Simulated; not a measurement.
## Step by step: MnSe, relaxation of cell and atoms

Method: DFT, PBE, PAW with the program's default frozen-core files, scalar-relativistic.

Command: `dft run input.yaml --threads 1 --pin off --max-ram 3072MiB --backend cpu --events-out ev --progress --plain --runs-dir out` The run took 49 s on 1 thread of Arm Neoverse V1 (shared host).

```yaml
crystal:
  lattice:
    - [0.0, 2.9482938651, 2.9482938651]
    - [2.9482938651, 0.0, 2.9482938651]
    - [2.9482938651, 2.9482938651, 0.0]
  atoms:
    - { symbol: Mn, position: [0.0, 0.0, 0.0], spin: 4.0 }
    - { symbol: Se, position: [0.25, 0.25, 0.25] }
magnetization:
  spin_polarized: true
kpoints:
  mp_grid: { grid: [10, 10, 10] }
scf:
  occupations: { method: fermi_dirac, width: 0.05 }
hamiltonian:
  xc: pbe
  pseudopotentials: { kind: paw }
output:
  forces: true
  stress: true
  efg: { contact_densities: true }
  write_density: true
  write_potential: true
  elf: true
  volumetric_format: npy
relax:
  f_tol: 0.005
  max_steps: 80
  cell: {}
```

The run is spin-polarised from parallel moments and ends with 4.98 μB in the cell; other orders may lie lower.

The geometry is COD entry 1010117, unchecked; take it as a test cell. It is an old determination, and later ones may differ. The listed cell was then made from it by scaling, straining or moving an atom.

The cutoff is 420 eV; energies and pressures of the walk include the program's estimate of the Pulay term.

Each frame lists the cell vectors (Å), then Cartesian positions (Å); symmetry keeps all forces zero. Free energies count from the first step, -9368.5804 eV.

The walk took 4 evaluations in all; steps that aren't listed are left out.

Step 1: E = 0.0 meV, P = 0.81 GPa

```
cell 0.0000 2.9483 2.9483 2.9483 0.0000 2.9483 2.9483 2.9483 0.0000
Mn    0.0000    0.0000    0.0000
Se    1.4741    1.4741    1.4741
```

Step 2: E = -2.1 meV, P = 0.15 GPa

```
cell 0.0000 2.9625 2.9625 2.9625 0.0000 2.9625 2.9625 2.9625 0.0000
Mn    0.0000    0.0000    0.0000
Se    1.4813    1.4813    1.4813
```

(1) How does the relaxation end?

Results:

(1) It converges, with a = 5.931 Å, b = 5.931 Å, c = 5.931 Å, α = 90.00°, β = 90.00°, γ = 90.00° (conventional cell, space group F-43m). The last solve (on a basis chosen afresh for the final cell, so its energy is not quite comparable) gives E = -2.3 meV, P = 0.00 GPa:
```
cell 0.0000 2.9657 2.9657 2.9657 0.0000 2.9657 2.9657 2.9657 0.0000
Mn    0.0000    0.0000    0.0000
Se    1.4828    1.4828    1.4828
```
